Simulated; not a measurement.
# InP: from supercell energies to defect levels (Bi on the In site)

Level of theory: DFT PBE, scalar-relativistic, plane waves, PAW. Run with 420 eV cutoff, 3×3×3 k-mesh, Gaussian smearing of 0.01 eV, collinear spin in charge +1 alone.

Host crystal, relaxed:

```
In P
1.0
     4.20628    0.00000    0.00000
    -2.10314    3.64274    0.00000
     0.00000    0.00000    6.90505
In P
2 2
Direct
  0.66667 0.33333 0.50017
  0.33333 0.66667 0.00017
  0.66667 0.33333 0.87483
  0.33333 0.66667 0.37483
```

The Bi on the In site was set at (0.667, 0.333, 0.500) of the host cell, in a supercell of 48 sites (1270 Å³), relaxed at fixed cell in each charge q. The host's Kohn–Sham gap is 0.50 eV and its static dielectric constant 14.2 (mean). For each charge: the supercell's free energy over the neutral one with q electrons exchanged at the valence band top, F(q) − F(0) + qE_v; the image-charge term; and the term that aligns the potential far from the defect with the host's.

Spin-orbit coupling is left out, which matters for the bands and energies of heavy elements.

```json
{"q": "+2", "F(q) − F(0) + qE_v (eV)": "-0.750", "image charge (eV)": "0.531", "alignment (eV)": "0.130"}
{"q": "+1", "F(q) − F(0) + qE_v (eV)": "-0.462", "image charge (eV)": "0.133", "alignment (eV)": "0.087"}
{"q": "0", "F(q) − F(0) + qE_v (eV)": "0.000", "image charge (eV)": "0.000", "alignment (eV)": "0.000"}
```

Q: Add the terms and find the levels between neighbouring charges, ε(q/q′) = [A(q′) − A(q)]/(q − q′), with and without the two corrections.

A: A(q): -0.089 eV for +2, -0.242 eV for +1, 0.000 eV for 0.
```csv
level,corrected (eV over E_v),uncorrected (eV)
(+2/+1),-0.15,0.29
(+1/0),0.24,0.46
```

As a check, a point charge in a simple cubic cell of this volume has q²αe²/(2εL) = 0.133 q² eV (e² = 14.40 eV Å, α = 2.837, L = 10.83 Å); the shape of the real cell and the anisotropy of ε can change it somewhat. The term grows as q², so it pushes donor levels down and acceptor levels up.

Q: Which of these charges is lowest with the Fermi level at the valence band top, at mid-gap and at the conduction band bottom?

A: The line A(q) + qE_F that lies lowest gives the charge: +1 at E_F = 0.00 eV, 0 at E_F = 0.25 eV, 0 at E_F = 0.50 eV. (+2/+1) falls outside this Kohn–Sham gap, so the change of charge isn't reached within it; the real gap is usually wider and may hold a localised level, while a level that comes from a carrier in the host's bands only marks the band edge and moves with it. In charge +2, +1 the cell has partly filled levels, from a carrier spread over the host's bands, a defect level that the small cell broadens into a band, or a degenerate defect level that the symmetric start can't split, so the levels beside it are doubtful. In charge +2 the extra carrier may sit in the host's bands, sampled away from their edge; a term of -0.15 eV would put the level beside it at that edge (it also undoes corrections that don't apply to a spread carrier) and isn't included above. Charges beyond those computed could lie lower near the band edges.

Q: The neutral defect forms at 1.54 eV with atoms taken from and returned to the elements. What are the formation energies at those three Fermi levels, and what share of sites would hold the defect at 1200 K with E_F at mid-gap, if the host still stood at that temperature?

A: E_f = E_f(0) + A(q) + qE_F = 1.30, 1.54, 1.54 eV. In the dilute limit the share is exp(−E_f/k_BT) = exp(−1.544/0.1034) = 3.3×10⁻⁷, leaving out degeneracy and vibrational entropy. Both elements stand at their elemental potentials, a limit that the host or competing compounds often put out of reach. The small cell and the narrow Kohn–Sham gap leave errors of tenths of an eV or more, which change the share by orders of magnitude.

Cost: 7 of the runs behind this needed 5.6 s to 37 min of wall time each (median 3.5 min), on 1 to 4 threads of Arm Neoverse N1 or Arm Neoverse V2 (where recorded). Among them: PBE single point, 3.5 min on 4 threads; PBE relaxation (3 runs), 7.7 to 37 min each on 4 threads. Launch command of the longest: `dft run input.yaml --threads 4 --pin off --max-ram 8192MiB --backend cpu --events-out ev --progress --plain --runs-dir out`. Each time covers all that its run computed. Some machines were shared, and the program was a development build.
